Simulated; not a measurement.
## Ta3N5: gradients before and after relaxing the atoms

Start: a measured structure from the Crystallography Open Database (COD), atoms as given.

Space group Cmcm (No. 63); a = 3.8862, b = 10.2118, c = 10.2624 Å.

```csv
site,Wyckoff,site symmetry,x,y,z
Ta1,4c,m2m,0.5000,0.6971,0.2500
Ta3,8f,m..,0.5000,0.6345,0.5591
N7,4c,m2m,0.5000,0.2632,0.2500
N9,8f,m..,0.5000,0.5470,0.1195
N13,8f,m..,0.5000,0.8086,0.0738
```

One atom of each set is listed; the run and its k-mesh use a cell of 16 atoms with edges of 5.46, 5.46, 10.26 Å.

Method: Kohn–Sham DFT, PBE, plane waves and PAW, scalar-relativistic, 420 eV cutoff, Γ-centred 8×8×3 k-points, Fermi–Dirac smearing 0.02 eV.

The largest force at the start is 0.17 eV/Å. Relaxing the ions at fixed cell moves them by 0.013 Å at most (atom 2, Ta) and 0.009 Å rms.

```
site  moved (Å)   first shell before    first shell after  V_zz before (10²¹ V/m²)  η before
 Ta1      0.013   6 N at 2.04–2.14 Å   6 N at 2.04–2.14 Å                    -9.99      0.20
 Ta3      0.010   6 N at 1.96–2.24 Å   6 N at 1.95–2.26 Å                     9.61      0.54
  N7      0.005  4 Ta at 2.06–2.22 Å  4 Ta at 2.05–2.22 Å                     0.80      0.10
  N9      0.006  3 Ta at 1.96–2.04 Å  3 Ta at 1.95–2.05 Å                    -2.41      0.87
 N13      0.010  4 Ta at 2.03–2.24 Å  4 Ta at 2.03–2.26 Å                     0.68      0.12
```

Problem. What are V_zz and η after the relaxation?

Solution. 

```tsv
site	V_zz after	η after	change of V_zz
Ta1	-9.51	0.00	+0.48
Ta3	10.44	0.60	+0.83
N7	0.81	0.13	+0.01
N9	-2.41	0.79	0.00
N13	0.69	0.04	+0.01
```

The largest change of V_zz is on Ta3, from 9.61 to 10.44. In per cent, |V_zz| changes by -5 to +9 on Ta, 0 to +1 on N (all sites that start above 0.5). Where |V_zz| stays above 0.1, η moves most on Ta1, from 0.20 to 0.00.

At this cell the PBE pressure is 5 GPa, so with PBE the cell would grow if it were relaxed. Without spin–orbit coupling the gradients at and beside Ta can be off by some per cent, at some sites by more. With these PAW files V_zz is typically within 2 to 3 % of all-electron values, but misses above 10 % occur on Ta.

Timing: of two timed runs behind this (inputs of 16 atoms), the shorter needed 14 s of wall time and the longer 38 s, on 4 threads of Arm Neoverse V2. Launch command: `dft run input.yaml --threads 4 --pin off --max-ram 8192MiB --backend cpu --events-out ev --progress --plain --runs-dir out`. The hosts were shared, and the program was a development build.
